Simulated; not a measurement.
KNaCl2 (R-3m) from LDA to hybrids

All numbers come from an electronic-structure code. The values are computed, spin-unpolarised, and not measurements.

Structure: KNaCl2 (R-3m) from a database structure, at its r2SCAN minimum. K is surrounded by 6 Cl at 3.09 Å; Na is surrounded by 6 Cl at 2.87 Å; Cl is surrounded by 3 Na at 2.87 Å and 3 K at 3.09 Å.

Space group R-3m:H (No. 166). a = 4.187 Å, b = 4.187 Å, c = 20.833 Å, α = 90.00°, β = 90.00°, γ = 120.00°

| atom | site | symmetry | x | y | z |
| --- | --- | --- | --- | --- | --- |
| K | 3b | -3m | 0.3333 | 0.6667 | 0.1667 |
| Na | 3a | -3m | 0.0000 | 0.0000 | 0.0000 |
| Cl | 6c | 3m | 0.6667 | 0.3333 | 0.0740 |

Relaxed lattice by functional, symmetry kept:

| functional | k mesh | a (Å) | c (Å) | volume (Å³/atom) |
| --- | --- | --- | --- | --- |
| PBE | 6×6×6 | 4.254 | 21.092 | 27.54 |
| r2SCAN | 6×6×6 | 4.187 | 20.833 | 26.35 |
| PBEsol | 6×6×6 | 4.173 | 20.675 | 25.98 |

Gaps on the r2SCAN cell, each the least over its mesh and the special points:
```json
{"level": "LDA", "k mesh": "8×8×8", "gap (eV)": "4.67", "kind": "direct", "edges": "Γ", "least direct gap (eV)": "4.67", "rough cost": "7 core-seconds"}
{"level": "PBE", "k mesh": "8×8×8", "gap (eV)": "5.10", "kind": "direct", "edges": "Γ", "least direct gap (eV)": "5.10", "rough cost": "9 core-seconds"}
{"level": "r2SCAN", "k mesh": "8×8×8", "gap (eV)": "5.79", "kind": "direct", "edges": "Γ", "least direct gap (eV)": "5.79", "rough cost": "23 core-seconds"}
{"level": "HSE06", "k mesh": "6×6×6", "gap (eV)": "6.44", "kind": "direct", "edges": "Γ", "least direct gap (eV)": "6.44", "rough cost": "20 core-minutes"}
{"level": "PBE0", "k mesh": "6×6×6", "gap (eV)": "7.17", "kind": "direct", "edges": "Γ", "least direct gap (eV)": "7.17", "rough cost": "21 core-minutes"}
{"level": "G0W0@PBE (314 empty bands, 120 eV, 4×4×4)", "k mesh": "4×4×4", "gap (eV)": "7.75", "kind": "–", "edges": "Γ (mesh)", "least direct gap (eV)": "–", "rough cost": "8 core-minutes"}
```
PBE: smearing of 0.02 eV; the others have fixed occupations.
Wave cutoffs: 420 eV, 500 eV (r2SCAN).
The G0W0 gap is PBE's gap over the path plus the quasiparticle shift read on the mesh. No extrapolation in bands, cutoff or mesh was made for G0W0.
Costs come from shared machines and give only the order; PBE's includes the band path. The runs had 2 threads of Arm Neoverse V2, on a shared host.

The HSE06 gap is direct at Γ: 6.44 eV.

r2SCAN covers 52 % of the step from PBE to HSE06, while HSE06 needs about 50 times r2SCAN's cost (on a coarser mesh). All these functionals give a gap of the same kind, direct.

r2SCAN (ground state on 6×6×6): The clamped-ion dielectric constant comes out as 2.34 along x and y, 2.35 along z. Born charges, averaged over directions: K +1.11, Na +1.10, Cl -1.10 e. PBE (ground state on 6×6×6): The clamped-ion dielectric constant comes out as 2.43 along x and y, 2.45 along z. Born charges, averaged over directions: K +1.12, Na +1.11, Cl -1.12 e.
